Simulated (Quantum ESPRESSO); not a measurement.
The system is AlAs.

```
As Al
1.0
     0.00000    2.83040    2.83040
     2.83040    0.00000    2.83040
     2.83040    2.83040    0.00000
As Al
1 1
Direct
  0.75000 0.75000 0.75000
  0.00000 0.00000 0.00000
```

- Program: Quantum ESPRESSO 7.5
- Task: phonons and Raman activities
- Functional: PBEsol
- Potentials or basis: GBRV 1.5 PBEsol
- Cutoff: 612 eV
- Density cutoff: 4898 eV
- k mesh: 6 × 6 × 6, shifted
- Occupations: fermi-dirac, width 0.05 eV
- Spin: no spin polarisation
- Mixing beta: 0.5
- Most SCF iterations: 120
- SCF threshold: 4e-10 Ry

The cell and the atoms were relaxed first, to 22.90 Å³/atom (a = 4.016 Å, b = 4.016 Å, c = 4.016 Å, α = 60.00°, β = 60.00°, γ = 60.00°), and the response was taken there.

The first run showed a gap, so the response started from a second, tighter run with fixed occupations.

Task: Where do the zone-centre optical modes lie?

Result: T2 at 354 cm⁻¹ (IR and Raman). Polar modes are given without the macroscopic field (transverse values).

Optical modes at Γ, degenerate ones joined, polar ones without the macroscopic field:
| cm⁻¹ | components | symmetry | active in | IR intensity, summed ((D/Å)²/amu) |
| --- | --- | --- | --- | --- |
| 354 | 3 | T2 | IR and Raman | 16.03 |

Non-resonant Raman activities from finite differences of the dielectric tensor, degenerate modes summed:
| cm⁻¹ | modes | symmetry | activity (Å⁴/amu) |
| --- | --- | --- | --- |
| 354 | 3 | T2 | 279.6 |

The Quantum ESPRESSO run behind this (2 atoms in its input) took 25 min of wall time on one thread of Arm Neoverse V1. The host was shared with other jobs.
